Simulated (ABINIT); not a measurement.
Nb2O5:

```
Nb O
1.0
     3.09110   -2.62631    0.00000
     3.09110    2.62631    0.00000
    -2.80016    0.00000    5.13074
Nb O
2 5
Direct
  0.15030 0.22909 0.29506
  0.77091 0.84970 0.70494
  0.36268 0.79107 0.35373
  0.76211 0.88408 0.03605
  0.11592 0.23789 0.96395
  0.20893 0.63732 0.64627
  0.71714 0.28286 0.50000
```

The cell comes from a database or a generator and needn't be the stable form of this composition.

- Program: ABINIT 10.8.3 (patched build)
- Task: relaxation of cell and atoms
- Functional: PBEsol
- Potentials or basis: JTH PAW PBE v2.0
- Cutoff: 626 eV
- k mesh: 4 × 4 × 3
- Occupations: fermi-dirac, width 0.05 eV
- Spin: no spin polarisation

At the start: pressure -11.7 GPa; volume 11.90 Å³/atom.

Question: Where does the relaxation end?

Answer: Over 21 steps the energy falls by 26.0 meV/atom and the volume is 10.99 Å³/atom (-7.6 %); space group C2 (No. 5, to 0.05 Å).

Step by step:
```tsv
step	energy change (eV)	largest force (eV/Å)	pressure (GPa)	volume (Å³)
1	0.0000	0.8880	-11.73	83.30
2	-0.1477	0.4439	-1.91	80.35
3	-0.1569	0.4602	0.12	79.33
4	-0.1619	0.1493	-0.20	79.42
5	-0.1636	0.1054	-0.27	79.32
6	-0.1658	0.1136	-0.26	79.07
7	-0.1694	0.1270	-0.26	78.64
8	-0.1751	0.1372	0.03	77.72
9	-0.1646	0.4873	-1.23	77.01
10	-0.1783	0.0803	0.11	77.42
11	-0.1794	0.0731	0.13	77.37
12	-0.1806	0.0921	0.10	77.18
13	-0.1798	0.2349	-0.54	77.15
14	-0.1811	0.0641	-0.06	77.18
15	-0.1812	0.0592	-0.12	77.18
16	-0.1816	0.0318	-0.07	77.11
17	-0.1817	0.0345	-0.06	77.06
18	-0.1819	0.0336	0.01	76.97
19	-0.1820	0.0377	-0.01	76.93
20	-0.1803	0.2072	0.44	76.71
21	-0.1820	0.0265	-0.03	76.94
```

Final structure:
```
Nb O
1.0
     2.97414   -2.54308    0.00905
     2.97414    2.54308    0.00905
    -2.67919    0.00000    5.07798
Nb O
2 5
Direct
  0.14840 0.23400 0.29257
  0.76600 0.85160 0.70743
  0.36241 0.78125 0.34892
  0.75718 0.88792 0.04094
  0.11208 0.24282 0.95906
  0.21875 0.63759 0.65108
  0.72318 0.27682 0.50000
```

Caveat: the PAW data sets were made with another functional, which shifts forces and pressure a little; the atomic spheres overlap.

Time and hardware: the PBEsol cell relaxation behind this (7 atoms in its input) took 9.4 min on 4 MPI ranks of Intel Xeon 6975P-C (Granite Rapids). The command was `mpirun --bind-to none -np 4 abinit run.abi > log 2>&1`. The host was shared, so the time is rough.
